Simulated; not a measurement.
Cs3CdBr5: field gradients at two levels of theory

Cell: a Materials Project structure (computed, not necessarily an observed phase), taken as it stands.

Space group I4/mcm (No. 140); a = 9.6581, c = 15.9712 Å.

```
site  Wyckoff  site symmetry       x       y       z
 Cs1       8h           m.2m  0.6571  0.1571  0.0000
 Cs5       4a            422  0.0000  0.0000  0.7500
  Cd       4b           -42m  0.5000  0.0000  0.2500
 Br9      16l            ..m  0.1509  0.6509  0.1505
Br17       4c          4/m..  0.0000  0.0000  0.0000
```

One atom of each set is listed; the run and its k-mesh use a cell of 18 atoms with edges of 10.51, 10.51, 10.51 Å.

First run. The numbers come from a DFT calculation (PBE, plane waves and PAW, scalar-relativistic, 420 eV cutoff, Γ-centred 4×4×4 k-points, Fermi–Dirac smearing 0.02 eV).

| site | V_zz (10²¹ V/m²) | η |
| --- | --- | --- |
| Cs1 | -6.06 | 0.15 |
| Cs5 | -2.18 | 0.00 |
| Cd | -1.97 | 0.00 |
| Br9 | 23.2 | 0.00 |
| Br17 | 0.56 | 0.00 |

Second run. The same atoms and settings, except that the functional is r2SCAN and the cutoff is 500 eV.

(1) Given the first result, estimate the second.

## Answers

(1) 

| site | V_zz | η | change of V_zz |
| --- | --- | --- | --- |
| Cs1 | -6.20 | 0.12 | -0.14 |
| Cs5 | -2.31 | 0.00 | -0.13 |
| Cd | -2.10 | 0.00 | -0.13 |
| Br9 | 21.4 | 0.02 | -1.86 |
| Br17 | 1.04 | 0.00 | +0.48 |

The largest change of V_zz is on Br9, from 23.2 to 21.4. In per cent, |V_zz| changes by +2 to +6 on Cs, +6 on Cd, -8 to +84 on Br (all sites that start above 0.5).

Without spin–orbit coupling (the program notes it for Cd and Cs) the gradients can shift by some per cent, and by up to a factor of two, as the program warns.

Cost: of two timed runs behind this (inputs of 18 atoms), the shorter took 94 s of wall time and the longer 3.2 min, on 2 threads of Arm Neoverse N1. Launch command: `dft run input.yaml --threads 2 --pin off --max-ram 5120MiB --backend cpu --events-out ev --progress --plain --runs-dir out`. The hosts were shared, so the times are rough. The program was a development build.
